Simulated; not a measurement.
**SrTl (Pm-3m) under several functionals**

Plane-wave DFT with scalar-relativistic PAW potentials. The same structure was relaxed (cell and atoms, symmetry kept) in separate runs at each level. No spin polarisation.

| level | cutoff (eV) | k mesh | V (Å³/atom) | a (Å) | B0 (GPa) |
| --- | --- | --- | --- | --- | --- |
| LDA | 420 | 10×10×10 | 30.936 | 3.955 | – |
| r2SCAN | 500 | 10×10×10 | 33.644 | 4.067 | 30 |
| PBE | 420 | 10×10×10 | 34.761 | 4.112 | – |

Question: Where does PBE+D3(BJ) (420 eV, k mesh 10×10×10) fall?

Answer: V (Å³/atom) 32.995, a (Å) 4.041. Its volume is between those of LDA and r2SCAN. The usual order of volumes, LDA < PBE, holds here (30.936, 34.761 Å³/atom). As a rule LDA overbinds; PBE's gradient term for exchange weakens bonds. Adding D3 to PBE changes the volume by -5.1 %; the term is attractive, so it pulls cells in. In metals the pairwise form ignores screening by the conduction electrons and often pulls in too far. r2SCAN lies 3.2 % under PBE in volume.

Spin–orbit coupling is left out, which can shift energies with elements as heavy as these.

Run times: 8 of the runs behind this (inputs of 2 atoms) needed 6.3 to 38 s of wall time each (median 23 s), on one thread of AMD EPYC 7R43 (Zen 3) or Intel Xeon at 2.5 GHz (Skylake/Cascade Lake). The hosts were shared, and the program was a development build.
